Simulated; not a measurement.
# How far is PAW off for InPS4?

```
In P S
1.0
    -2.81150    2.81150    4.52900
     2.81150   -2.81150    4.52900
     2.81150    2.81150   -4.52900
In P S
1 1 4
Direct
  0.00000 0.00000 0.00000
  0.25000 0.75000 0.50000
  0.36910 0.43590 0.54460
  0.56410 0.10870 0.93320
  0.89130 0.82450 0.45540
  0.17550 0.63090 0.06680
```

Atoms are numbered in the order listed.

The cell is COD entry 2106498, as deposited and not checked against the literature; nothing was relaxed.

No spin–orbit coupling, which matters for the heavy atoms here.

All numbers are computed: DFT, PBE, PAW with the program's default frozen-core files, scalar-relativistic; DFT, PBE, all-electron LAPW, scalar-relativistic.

For PAW: a Γ-centred 4×4×5 k mesh, Fermi–Dirac smearing of 0.01 eV, cutoff 420 eV, no spin polarisation; this mesh doesn't keep the crystal's whole symmetry, which leaves small spurious terms. LAPW targets a basis error of 1 meV/atom. The runs share mesh, smearing and spin set-up. Plane-wave (PAW) pressures include the program's estimate of the Pulay term.

Stress and pressure are positive in compression.

Levels count from the top of the valence band.

PAW results:

| quantity | PAW |
| --- | --- |
| pressure (GPa) | 3.26 |
| stress xx (GPa) | 3.48 |
| stress zz (GPa) | 2.81 |
| force on S3, y (eV/Å) | 0.312 |
| band gap (eV) | 2.453 |
| highest filled level at M (eV) | -0.511 |
| lowest empty level at M (eV) | 2.533 |
| highest filled level at P (eV) | -0.432 |
| lowest empty level at P (eV) | 2.876 |
| highest filled level at S0 (eV) | -0.238 |
| lowest empty level at S0 (eV) | 2.786 |

(1) What does all-electron LAPW give for the same quantities?

## Answers

(1) 
```csv
quantity,LAPW
pressure (GPa),3.27
stress xx (GPa),3.49
stress zz (GPa),2.82
"force on S3, y (eV/Å)",0.312
band gap (eV),2.459
highest filled level at M (eV),-0.512
lowest empty level at M (eV),2.534
highest filled level at P (eV),-0.432
lowest empty level at P (eV),2.879
highest filled level at S0 (eV),-0.239
lowest empty level at S0 (eV),2.788
```

Cost: of two timed runs behind this (inputs of 6 atoms), the shorter took 48 s of wall time and the longer 2.1 min, on 2 threads (processor not recorded). The program was a development build.
